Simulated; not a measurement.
InGaN2 (P3m1): G0W0 against its settings

InGaN2 (P3m1) from a database structure, relaxed with r2SCAN; one-shot G0W0 without spin-orbit coupling. Spin-unpolarised throughout; all numbers are computed.

```cif
data_structure
_symmetry_space_group_name_H-M 'P3m1'
_symmetry_Int_Tables_number 156
_cell_length_a 3.3594
_cell_length_b 3.3594
_cell_length_c 5.5048
_cell_angle_alpha 90.000
_cell_angle_beta 90.000
_cell_angle_gamma 120.000
_cell_volume 53.80
loop_
_atom_site_label
_atom_site_type_symbol
_atom_site_symmetry_multiplicity
_atom_site_Wyckoff_symbol
_atom_site_fract_x
_atom_site_fract_y
_atom_site_fract_z
_atom_site_occupancy
In1 In 1 a 0.00000 0.00000 0.99763 1
Ga1 Ga 1 c 0.66667 0.33333 0.49548 1
N1 N 1 c 0.66667 0.33333 0.14620 1
N2 N 1 a 0.00000 0.00000 0.60229 1
```

Gaps are read over the mesh points alone. G0W0 values are finite-basis, finite-mesh values.

| start | potentials | frequency model | mesh | empty bands | screening cutoff (eV) | Kohn-Sham gap (eV) | G0W0 gap (eV) | rough cost |
| --- | --- | --- | --- | --- | --- | --- | --- | --- |
| r2SCAN | PAW | contour deformation | 6×6×2 | 87 | 80 | 0.67 | 0.94 | 70 core-seconds |
| r2SCAN | PAW | contour deformation | 6×6×2 | 202 | 140 | 0.67 | 1.07 | 4 core-minutes |
| r2SCAN | PAW | contour deformation | 6×6×2 | 371 | 210 | 0.67 | 1.09 | 19 core-minutes |
| HSE06 | PAW | contour deformation | 6×6×2 | 202 | 140 | 1.41 | 1.56 | 6 core-minutes |
| r2SCAN | PAW | Godby-Needs pole | 6×6×2 | 202 | 140 | 0.67 | 1.06 | 4 core-minutes |
| r2SCAN | PAW | contour deformation | 6×6×4 | 87 | 80 | 0.67 | 0.99 | 4 core-minutes |
| r2SCAN | norm-conserving | contour deformation | 6×6×2 | 202 | 140 | 0.70 | 1.15 | 9 core-minutes |

Over the mesh points the r2SCAN gap of 0.67 eV becomes a quasiparticle gap of 1.09 eV (direct at Γ), a change of +0.42 eV. Renormalisation factors Z lie between 0.69 and 0.76.

Raising bands and cutoff together moves the gap by +0.13 eV (80 to 140 eV), then +0.02 eV (140 to 210 eV); the last step is small, which bounds nothing strictly. Starting from HSE06 (1.41 eV against r2SCAN's 0.67 eV) gives 1.56 eV, +0.49 eV from G0W0@r2SCAN at the same screening cutoff. The Godby-Needs plasmon pole differs from contour deformation by -0.01 eV. A 6×6×4 mesh in place of 6×6×2 changes the opening over r2SCAN by +0.05 eV (the gap on the mesh by +0.05 eV). Norm-conserving potentials (wave cutoff 1252 eV against 500 eV) shift the quasiparticle gap by +0.08 eV and the r2SCAN gap by +0.03 eV. On these meshes the dielectric constant comes out too large, which adds an error that these runs don't bound. r2SCAN runs take a wave cutoff of 500 eV.

With a shallow d shell on the cation, G0W0 converges slowly in bands and cutoff, so these values are in doubt.

Hardware for the timed runs behind this: 2 threads of Arm Neoverse V1. The hosts were shared with other jobs. The program was a development build.
